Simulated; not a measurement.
Crystal: CrSBr.

```
Br Cr S
1.0
     3.54046    0.00000    0.00000
     0.00000    4.75547    0.00000
     0.00000    0.00000    8.39404
Br Cr S
2 2 2
Cartesian
  1.7702 2.3777 2.8040
  0.0000 0.0000 5.5901
  0.0000 2.3777 1.0178
  1.7702 0.0000 7.3762
  0.0000 0.0000 0.5918
  1.7702 2.3777 7.8023
```

The cell is a database's computed one.

Base run:

| Quantity | Value |
| --- | --- |
| Program | unnamed code |
| Functional | PBE |
| Potentials or basis | built-in PAW |
| Cutoff | 420 eV (not typed: the program's choice for these potentials) |
| k mesh | 6 × 5 × 3 |
| Occupations | fermi-dirac, width 0.05 eV |
| Spin | collinear spin, ferromagnetic start |
| Starting moments | [0.0, 0.0, 3.0, 3.0, 0.0, 0.0] μB |
| Fixed moment | 6 μB |

Its results: pressure 0.2 GPa; site moments Br +0.01; Cr +2.71; S -0.10 μB; largest force 0.140 eV/Å.

Task: The run is repeated on the same cell with these changes: fixed moment from 6 μB to 12 μB; moments at the start from [0.0, 0.0, 3.0, 3.0, 0.0, 0.0] to [0.0, 0.0, 6.0, 6.0, 0.0, 0.0]. What comes out?

Result: Pressure 13.4 GPa; site moments Br +0.39; Cr +3.60; S +0.77 μB; largest force 1.642 eV/Å.

Caveats: the total moment is fixed, so each spin has its own Fermi level; only a ferromagnetic start was run, and an antiferromagnetic order may lie lower in energy; the thresholds are loose for stress; forces of over 1 eV/Å show positions far from the minimum, so gaps and moduli don't describe the material at rest (some runs).

Of two timed runs behind this (PBE single point; inputs of 6 atoms), the shorter took 14 s of wall time and the longer 18 s, on 2 threads of Arm Neoverse V1. Launch command: `dft run input.yaml --threads 2 --pin off --max-ram 5632MiB --backend cpu --events-out ev --progress --plain --runs-dir out`. The hosts were shared, so the times are rough. The program was a development build.
